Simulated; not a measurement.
**Relaxing BaZn5**

All numbers below come from an electronic-structure code, DFT PBE, scalar-relativistic, plane waves, PAW.

The start is a database structure of BaZn5, space group Cmcm (No. 63).

The final relaxation ran on this input, with the default PAW datasets:

```yaml
crystal:
  lattice:
    - [5.397043657, -4.1425139963, 0.0]
    - [5.397043657, 4.1425139963, 0.0]
    - [0.0, 0.0, 5.30989066]
  atoms:
    - { symbol: Ba, position: [0.33565091, 0.66434909, 0.25] }
    - { symbol: Ba, position: [0.66434909, 0.33565091, 0.75] }
    - { symbol: Zn, position: [0.20205511, 0.20205511, 0.5] }
    - { symbol: Zn, position: [0.79794489, 0.79794489, 0.0] }
    - { symbol: Zn, position: [0.07976116, 0.92023884, 0.75] }
    - { symbol: Zn, position: [0.92023884, 0.07976116, 0.25] }
    - { symbol: Zn, position: [0.46651791, 0.92166722, 0.75] }
    - { symbol: Zn, position: [0.53348209, 0.07833278, 0.25] }
    - { symbol: Zn, position: [0.07833278, 0.53348209, 0.75] }
    - { symbol: Zn, position: [0.92166722, 0.46651791, 0.25] }
    - { symbol: Zn, position: [0.20205511, 0.20205511, 0.0] }
    - { symbol: Zn, position: [0.79794489, 0.79794489, 0.5] }
basis:
  ecutwfc: 420
kpoints:
  mp_grid: { grid: [6, 6, 8] }
hamiltonian:
  xc: pbe
scf:
  occupations: { method: gaussian, width: 0.1 }
output:
  forces: true
  stress: true
  eigenvalues: true
relax:
  adjacent_minimum: "off"
  f_tol: 0.01
  max_steps: 80
  cell: { stress_tol: 0.05 }
```

Launched as:

```bash
dft run input.yaml --threads 1 --pin off --max-ram 2560MiB --backend cpu --events-out ev --progress --plain --runs-dir out
```

The run took 14 min on 1 thread of Arm Neoverse V1, with other jobs on the host, peak memory 1.1 GiB.

End of the output:

```
SCF converged after 8 iterations
Free energy (F): -45092.136111 eV
Harris-Foulkes:  -45092.136111 eV  (|F-HF|=1.46e-11)
Internal energy: -45092.114676 eV  (E = F + TS)
E sigma→0 (E₀):  -45092.125393 eV
Entropy (-TS):   -0.021435 eV (-1.786 meV/atom)
Fermi energy:    9.638555 eV
--- Per-component energies (eV) ---
  E_band       = 283.467376
  E_kinetic    = 1647.688062
  E_local      = -19437.161468  (includes V_loc(G=0)·N_el)
  E_nonlocal   = 6210.767030
  E_hartree    = 8318.693807
  E_xc         = -1714.828107
  E_vxc        = -799.286340  (∫ρ·V_xc dr)
  E_paw        = -28691.891476  (= ΣΔE_a)
  E_vpaw       = -3975.924072  (= ΣTr[D̂ρ^β])
  E_aug_tail   = -0.003684  (compensation charges beyond the density's cutoff)
  E_ewald      = -11425.378841
  E_smearing   = -0.021435  (= −TS)
  E_closure    =  0.000000  (closes the sum)
  Σ components = -45092.136111   (vs F -45092.136111, Δ=0.00e0)
--- Forces (eV/Å), atoms counted from 1 ---
  atom   1  Ba     0.00000000     0.00139314     0.00000000
  atom   2  Ba     0.00000000    -0.00139314     0.00000000
  atom   3  Zn     0.00000770     0.00000000     0.00000000
  atom   4  Zn    -0.00000770     0.00000000     0.00000000
  atom   5  Zn     0.00000000     0.00008226     0.00000000
  atom   6  Zn     0.00000000    -0.00008226     0.00000000
  atom   7  Zn     0.00040310    -0.00018429     0.00000000
  atom   8  Zn    -0.00040310     0.00018429     0.00000000
  atom   9  Zn    -0.00040310    -0.00018429     0.00000000
  atom  10  Zn     0.00040310     0.00018429     0.00000000
  atom  11  Zn     0.00000770     0.00000000     0.00000000
  atom  12  Zn    -0.00000770     0.00000000     0.00000000
  max |Σ_I F_I| component: 3.47e-17 eV/Å
--- Stress (GPa, compression-positive) ---
        0.004877       0.000000       0.000000
        0.000000      -0.009122       0.000000
        0.000000       0.000000       0.005182
  P = ⅓ Tr σ = 0.0003 GPa (0.003 kbar)
--- Relaxed structure (5 steps of the walk, 5 accepted, 1 SCFs on fresh bases) ---
  F+E_penalty+E_count = -45092.13611104 eV   max|allowed force component| = 1.393e-3 eV/Å   (the final SCF, on the basis selected at the relaxed cell)
  cell:  # Å, volume = 245.0856 Å³
    - [5.421685, -4.221982, 0.000000]
    - [5.421685, 4.221982, 0.000000]
    - [0.000000, 0.000000, 5.353492]
  atoms:
    - { symbol: Ba, position: [0.331224, 0.668776, 0.250000] }
    - { symbol: Ba, position: [0.668776, 0.331224, 0.750000] }
    - { symbol: Zn, position: [0.204766, 0.204766, 0.500000] }
    - { symbol: Zn, position: [0.795234, 0.795234, 0.000000] }
    - { symbol: Zn, position: [0.078560, 0.921440, 0.750000] }
    - { symbol: Zn, position: [0.921440, 0.078560, 0.250000] }
    - { symbol: Zn, position: [0.464690, 0.918578, 0.750000] }
    - { symbol: Zn, position: [0.535310, 0.081422, 0.250000] }
    - { symbol: Zn, position: [0.081422, 0.535310, 0.750000] }
    - { symbol: Zn, position: [0.918578, 0.464690, 0.250000] }
    - { symbol: Zn, position: [0.204766, 0.204766, 0.000000] }
    - { symbol: Zn, position: [0.795234, 0.795234, 0.500000] }
```

Total energies depend on the potentials used, so only differences within one code and one set of settings carry meaning.

The result has space group Cmcm (No. 63). Around Ba lie 9 Zn at 3.42–3.46 Å, 10 Zn at 3.75–3.93 Å and 2 Ba at 3.91 Å; Zn on Wyckoff site e (4 atoms of the primitive cell) is coordinated by 8 Zn at 2.59–2.68 Å; around Zn on Wyckoff site c (2 atoms of the primitive cell) lie 6 Zn at 2.65–2.68 Å, 2 Zn at 2.99 Å and 3 Ba at 3.42–3.46 Å; around Zn on Wyckoff site g (4 atoms of the primitive cell) lie 5 Zn at 2.59–2.67 Å and 2 Zn at 2.99 Å.

Against the elements it lies at -0.23 eV/atom. The zero of energy is the elements' standard structures at the same level; no fitted shifts are applied.

For metals, differences of a few meV/atom aren't resolved.

A structure relaxed within its symmetry needn't be a true minimum.